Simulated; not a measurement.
# K2Sn2O3: Electric field gradients

The cell is a Materials Project structure (computed, not necessarily an observed phase), taken as it stands.

Space group I2_13 (No. 199); a = 8.3569 Å.

| site | Wyckoff | site symmetry | x | y | z |
| --- | --- | --- | --- | --- | --- |
| K | 8a | .3. | 0.2403 | 0.7597 | 0.2597 |
| Sn | 8a | .3. | 0.0043 | 0.0043 | 0.0043 |
| O | 12b | 2.. | 0.7500 | 0.4820 | 0.5000 |

One atom of each set is listed; the run and its k-mesh use a cell of 14 atoms with edges of 7.24, 7.24, 7.24 Å.

Level of theory: DFT, PBE, plane waves and PAW, scalar-relativistic, 420 eV cutoff, Γ-centred 4×4×4 k-points, Fermi–Dirac smearing 0.02 eV.

C_Q = eQV_zz/h, which is 24.18 MHz for Q = 1 b and V_zz = 10²¹ V/m²; η = (V_xx − V_yy)/V_zz. ν_Q = 3|C_Q|/[2I(2I − 1)].

³⁹K: I = 3/2, Q = 60.30 mb; 17O: I = 5/2, Q = -25.58 mb. Q values from Pyykkö, Mol. Phys. 116, 1328 (2018).

Task: Give the quadrupolar parameters of the distinct sites.

Result: 

```
site  atoms                                          first shell  C_Q (MHz)     η  ν_Q (MHz)
   K      4                                   6 O at 2.86–2.95 Å      0.585  0.00      0.292
   O      6  2 Sn at 2.06 Å, angle 170°; also 4 K at 2.86–2.95 Å      -5.69  0.02      0.854
```

An axis of threefold or higher order runs through K, so V_zz lies along it and η is zero. At O V_zz points along the line of its two bonds (within 3°).

Sn has no stable isotope with a ground-state quadrupole moment in the table, so these sites are left out.

The largest force is 0.4 eV/Å, so the atoms aren't at the calculated equilibrium and relaxing them would move these values. Without spin–orbit coupling (the program notes it for Sn) the gradients can shift by some per cent, and by up to a factor of two, as the program warns.

The run behind this (14 atoms in its input) took 25 s of wall time on one thread of Arm Neoverse V2. Command: `dft run input.yaml --threads 1 --pin off --max-ram 2560MiB --backend cpu --events-out ev --progress --plain --runs-dir out`. The host was shared, so the time is rough. The program was a development build.
